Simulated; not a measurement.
## TiBr2 under changes of volume

One of the cells (24.681 Å³/atom); the others are scaled copies at fixed shape and fractional positions:

```
Br Ti
1.0
     3.62900    0.00000    0.00000
    -1.81450    3.14281    0.00000
     0.00000    0.00000    6.49200
Br Ti
2 1
Direct
  0.66667 0.33333 0.75000
  0.33333 0.66667 0.25000
  0.00000 0.00000 0.00000
```

| Quantity | Value |
| --- | --- |
| Program | unnamed code |
| Functional | PBE |
| Potentials or basis | built-in PAW |
| Cutoff | 420 eV (not typed: the program's choice for these potentials) |
| k mesh | 8 × 8 × 4 |
| Occupations | fermi-dirac, width 0.05 eV |
| Spin | no spin polarisation |

```csv
volume (Å³/atom),energy over the lowest point (meV/atom),pressure (GPa),largest force (eV/Å)
23.200,8.19,2.7,0.361
23.694,2.12,1.4,0.191
24.187,0.00,0.1,0.035
24.681,1.40,-0.9,0.108
25.175,5.93,-1.9,0.241
25.668,?,?,?
26.162,23.07,-3.5,0.476
```

Question: What does the run at 25.668 Å³/atom give?

Answer: Energy over the lowest point 13.26 meV/atom; pressure -2.7 GPa; largest force 0.363 eV/Å.

Worked out: A Birch-Murnaghan fit of order 3 (a polynomial in V^(-2/3)) to the other rows has its minimum at 24.23 Å³/atom with B0 = V·E''(V) = 55 GPa and B' = 4.6 at fixed shape and positions, which overstates the stiffness. It gives 13.25 meV/atom at 25.668 Å³/atom, against the run's 13.26, and -dE/dV = -2.8 GPa, against -2.7.

Energies are extrapolated to zero smearing.

Caveats: the cell's inner coordinates are idealised or old, which leaves forces on the atoms; this functional lacks dispersion, which binds the layers, so the pressure and a relaxed spacing across them are unreliable.

Time and hardware: 7 timed runs behind this (PBE single point; inputs of 3 atoms) took 2.5 to 4 s of wall time each (median 2.8 s), on 2 threads of Arm Neoverse N1. Launch command: `dft run input.yaml --threads 2 --pin off --max-ram 5120MiB --backend cpu --events-out ev --progress --plain --runs-dir out`. The hosts were shared, so the times are rough. The program was a development build.
